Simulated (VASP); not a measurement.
# GaAs (P6_3mc) in VASP: a series of runs, part 2 of 2

VASP 6.6.1. Earlier steps stand in the parts before.

**5. Single point, PBE**

File INCAR:

```
SYSTEM = GaAs
  ALGO = Fast
  EDIFF = 1E-6
  ENCUT = 520
  GGA = PE
  ISIF = 2
  ISMEAR = 0
  LASPH = .TRUE.
  LCHARG = .FALSE.
  LREAL = .FALSE.
  LWAVE = .FALSE.
  NBANDS = 26
  NELM = 60
  PREC = Accurate
  SIGMA = 0.022
```

File KPOINTS:

```
k-points
0
G
  8 8 4
  0 0 0
```

File POSCAR:

```
GaAs
1.0
    3.9935904432      0.0000000000      0.0000000000
   -1.9967952216      3.4585507761      0.0000000000
    0.0000000000      0.0000000000      6.5861091900
As Ga
2 2
Direct
    0.6666666667      0.3333333333      0.8740159000
    0.3333333333      0.6666666667      0.3740159000
    0.6666666667      0.3333333333      0.4999841000
    0.3333333333      0.6666666667      0.9999841000
```

Potentials or basis: VASP PAW PBE potentials, release 64 (As, Ga_d).

Started as:

```sh
$ cat potpaw_PBE.64/As/POTCAR potpaw_PBE.64/Ga_d/POTCAR > POTCAR
$ mpirun -np 1 vasp_std > vasp.out
```

OUTCAR:

```text
SYSTEM = GaAs
   EDIFF = 1E-6
   ENCUT = 520
   GGA = PE
   ISIF = 2
   ISMEAR = 0
   LASPH = .TRUE.
   LREAL = .FALSE.
   NELM = 60
   PREC = Accurate

 ion  position               nearest neighbor table
   1  0.667  0.333  0.874-   4 2.45   4 2.45   4 2.45   3 2.46
   2  0.333  0.667  0.374-   3 2.45   3 2.45   3 2.45   4 2.46
   3  0.667  0.333  0.500-   2 2.45   2 2.45   2 2.45   1 2.46
   4  0.333  0.667  1.000-   1 2.45   1 2.45   1 2.45   2 2.46

  LATTYP: Found a hexagonal cell.
[... 898 lines left out ...]

  FORCE on cell =-STRESS in cart. coord.  units (eV):
  Direction    XX          YY          ZZ          XY          YZ          ZX
  --------------------------------------------------------------------------------------
  -------------------------------------------------------------------------------------
  Total        1.6927737      1.6927737      1.6294569      0.0000000     -0.0000000      0.0000000
  in kB       29.8141806     29.8141806     28.6990062      0.0000000     -0.0000000      0.0000000
  external PRESSURE =      29.4424558 kB  Pullay stress =       0.0000000 kB

 VOLUME and BASIS-vectors are now :
 -----------------------------------------------------------------------------
  energy-cutoff  :      520.00
  volume of cell :       90.97
      direct lattice vectors                 reciprocal lattice vectors
     3.993590443  0.000000000  0.000000000     0.250401240  0.144569223  0.000000000
    -1.996795222  3.458550776  0.000000000     0.000000000  0.289138447  0.000000000
     0.000000000  0.000000000  6.586109190     0.000000000  0.000000000  0.151834713

 POSITION                                       TOTAL-FORCE (eV/Angst)
 -----------------------------------------------------------------------------------
      1.99680      1.15285      5.75636         0.000000     -0.000000     -0.014721
     -0.00000      2.30570      2.46331         0.000000      0.000000     -0.014721
      1.99680      1.15285      3.29295        -0.000000      0.000000      0.014721
     -0.00000      2.30570      6.58600         0.000000      0.000000      0.014721
 -----------------------------------------------------------------------------------
    total drift:                               -0.000000     -0.000000      0.000284

  FREE ENERGIE OF THE ION-ELECTRON SYSTEM (eV)
  ---------------------------------------------------
  free  energy   TOTEN  =       -16.4644827526 eV

  energy  without entropy=      -16.4644827526  energy(sigma->0) =      -16.46448275
```

OSZICAR:

```text
N       E                     dE             d eps       ncg     rms          rms(c)
DAV:   1     0.244659552079E+03    0.24466E+03   -0.16991E+04  1588   0.195E+03
DAV:   2     0.136730915842E+02   -0.23099E+03   -0.22176E+03  1674   0.443E+02
DAV:   3    -0.158187699129E+02   -0.29492E+02   -0.29096E+02  1966   0.124E+02
DAV:   4    -0.167706163097E+02   -0.95185E+00   -0.94907E+00  1784   0.229E+01
DAV:   5    -0.167899123561E+02   -0.19296E-01   -0.19278E-01  1988   0.317E+00    0.408E+00
RMM:   6    -0.165023197102E+02    0.28759E+00   -0.41197E-01  2254   0.456E+00    0.240E+00
RMM:   7    -0.164636852310E+02    0.38634E-01   -0.23259E-01  2103   0.193E+00    0.775E-01
RMM:   8    -0.164634460988E+02    0.23913E-03   -0.29650E-02  2275   0.151E+00    0.151E-01
RMM:   9    -0.164641129431E+02   -0.66684E-03   -0.66645E-03  2290   0.606E-01    0.641E-02
RMM:  10    -0.164644358149E+02   -0.32287E-03   -0.11356E-03  2431   0.250E-01    0.234E-02
RMM:  11    -0.164644764598E+02   -0.40645E-04   -0.21016E-04  2222   0.113E-01    0.663E-03
RMM:  12    -0.164644820613E+02   -0.56014E-05   -0.55494E-05  2486   0.558E-02    0.501E-03
RMM:  13    -0.164644824116E+02   -0.35038E-06   -0.10454E-05  2214   0.273E-02    0.895E-04
RMM:  14    -0.164644827526E+02   -0.34091E-06   -0.26863E-06  1588   0.138E-02
   1 F= -.16464483E+02 E0= -.16464483E+02  d E =-.584874E-23
```

Run time: 84 s. Hardware: 1 thread of Intel Xeon Platinum 8259CL at 2.50GHz (Skylake/Cascade Lake), shared host; peak memory 0.23 GiB.

What came out:

| Quantity | Value |
| --- | --- |
| Free energy | -16.4645 eV |
| Pressure | 2.9 GPa |
| Largest force | 0.015 eV/Å |
| Band gap on the k mesh | 0.47 eV, direct |

Forces on the atoms (eV/Å):
```
As   0.000  0.000 -0.015
As   0.000  0.000 -0.015
Ga   0.000  0.000  0.015
Ga   0.000  0.000  0.015
```

A k mesh can miss the band edges. PBE gaps usually lie below the measured ones, often by a third to a half.

**6. Single point, PBE**

File INCAR:

```
  PREC = Accurate
  ENCUT = 520
  EDIFF = 1E-6
  ISMEAR = 0
  SIGMA = 0.028999999999999998
  LREAL = F
  LASPH = T
  NELM = 100
  ALGO = Normal
  ISIF = 2
  LWAVE = F
  LCHARG = F
  GGA = PE
  NBANDS = 26
```

File KPOINTS:

```
regular mesh
0
Gamma
  8 8 4
```

POSCAR is that of step 5.

Potentials or basis: VASP PAW PBE potentials, release 64 (As, Ga_d).

Started as:

```sh
$ cat potpaw_PBE.64/As/POTCAR potpaw_PBE.64/Ga_d/POTCAR > POTCAR
$ mpirun -np 1 vasp_std > vasp.out
```

OUTCAR:

```text
PREC = Accurate
   ENCUT = 520
   EDIFF = 1E-6
   ISMEAR = 0
   LREAL = F
   LASPH = T
   NELM = 100
   ISIF = 2
   GGA = PE

 ion  position               nearest neighbor table
   1  0.667  0.333  0.874-   4 2.45   4 2.45   4 2.45   3 2.46
   2  0.333  0.667  0.374-   3 2.45   3 2.45   3 2.45   4 2.46
   3  0.667  0.333  0.500-   2 2.45   2 2.45   2 2.45   1 2.46
   4  0.333  0.667  1.000-   1 2.45   1 2.45   1 2.45   2 2.46

  LATTYP: Found a hexagonal cell.
 ALAT       =     3.9935904432
[... 896 lines left out ...]

  FORCE on cell =-STRESS in cart. coord.  units (eV):
  Direction    XX          YY          ZZ          XY          YZ          ZX
  --------------------------------------------------------------------------------------
  -------------------------------------------------------------------------------------
  Total        1.6753916      1.6753916      1.6121301      0.0000000      0.0000000      0.0000000
  in kB       29.5080354     29.5080354     28.3938362      0.0000000      0.0000000      0.0000000
  external PRESSURE =      29.1366357 kB  Pullay stress =       0.0000000 kB

 VOLUME and BASIS-vectors are now :
 -----------------------------------------------------------------------------
  energy-cutoff  :      520.00
  volume of cell :       90.97
      direct lattice vectors                 reciprocal lattice vectors
     3.993590443  0.000000000  0.000000000     0.250401240  0.144569223  0.000000000
    -1.996795222  3.458550776  0.000000000     0.000000000  0.289138447  0.000000000
     0.000000000  0.000000000  6.586109190     0.000000000  0.000000000  0.151834713

 POSITION                                       TOTAL-FORCE (eV/Angst)
 -----------------------------------------------------------------------------------
      1.99680      1.15285      5.75636        -0.000000      0.000000     -0.014729
     -0.00000      2.30570      2.46331        -0.000000      0.000000     -0.014729
      1.99680      1.15285      3.29295         0.000000     -0.000000      0.014729
     -0.00000      2.30570      6.58600        -0.000000      0.000000      0.014729
 -----------------------------------------------------------------------------------
    total drift:                               -0.000000     -0.000000      0.000132

  FREE ENERGIE OF THE ION-ELECTRON SYSTEM (eV)
  ---------------------------------------------------
  free  energy   TOTEN  =       -16.4644826199 eV

  energy  without entropy=      -16.4644826199  energy(sigma->0) =      -16.46448262
```

stdout:

```text
POSCAR found type information on POSCAR AsGa
 POSCAR found :  2 types and       4 ions
 scaLAPACK will be used
 LDA part: xc-table for (Slater+PW92), standard interpolation
 POSCAR, INCAR and KPOINTS ok, starting setup
 FFT: planning ... GRIDC
 FFT: planning ... GRID_SOFT
 FFT: planning ... GRID
 WAVECAR not read
 entering main loop
```

It took 38 s on 1 thread of AMD EPYC 9R45 (Zen 5), shared host; peak memory 0.2 GiB.

Results:

```
Free energy            : -16.4645 eV
Pressure               : 2.9 GPa
Largest force          : 0.015 eV/Å
Band gap on the k mesh : 0.47 eV, direct
```

Forces in eV/Å, atoms in the order of the input:
```
As   0.000  0.000 -0.015
As   0.000  0.000 -0.015
Ga   0.000  0.000  0.015
Ga   0.000  0.000  0.015
```

Stress tensor (GPa, compression positive):
```
2.95 0.00 0.00
0.00 2.95 0.00
0.00 0.00 2.84
```

**7. The reference run**

An earlier run on the cell as given: functional PBEsol; potentials or basis VASP PAW PBE potentials, release 64 (As, Ga_d); cutoff 520 eV; k mesh 8 × 8 × 4; occupations fermi-dirac, width 0.05 eV; no spin polarisation.

* Pressure: -0.2 GPa
* Largest force: 0.007 eV/Å
* Band gap on the k mesh: 0.41 eV, direct

**8. The runs side by side**

```csv
task,level,potentials or basis,cell,cutoff (eV),smearing,ladder,gap on the mesh (eV),pressure (GPa),relaxed volume (Å³/atom),largest force (eV/Å)
single point,PBE,"VASP PAW PBE potentials, release 64 (As, Ga_d)",as given,520,gaussian 0.012 eV,-,0.47,2.9,-,0.01
relaxation of cell and atoms,LDA,"VASP PAW LDA potentials, release 64 (As, Ga_d)",relaxed,600,fermi-dirac 0.05 eV,-,0.52,0.0,22.06,-
relaxation of cell and atoms,PBEsol,"VASP PAW PBE potentials, release 64 (As, Ga_d)",relaxed,600,fermi-dirac 0.05 eV,-,0.43,0.1,22.67,-
single point,PBE,"VASP PAW PBE potentials, release 64 (As, Ga_d)",as given,520,gaussian 0.022 eV,-,0.47,2.9,-,0.01
single point,PBE,"VASP PAW PBE potentials, release 64 (As, Ga_d)",as given,520,gaussian 0.029 eV,-,0.47,2.9,-,0.01
single point,PBEsol,"VASP PAW PBE potentials, release 64 (As, Ga_d)",as given,520,fermi-dirac 0.05 eV,free,0.41,-0.2,-,0.01
```

Alike in all rows: no spin polarisation; k mesh 8 × 8 × 4.

Caveats: the PAW data sets were made with another functional, which shifts forces and pressure a little (some runs).

Absolute energies hang on the potentials; compare differences alone.
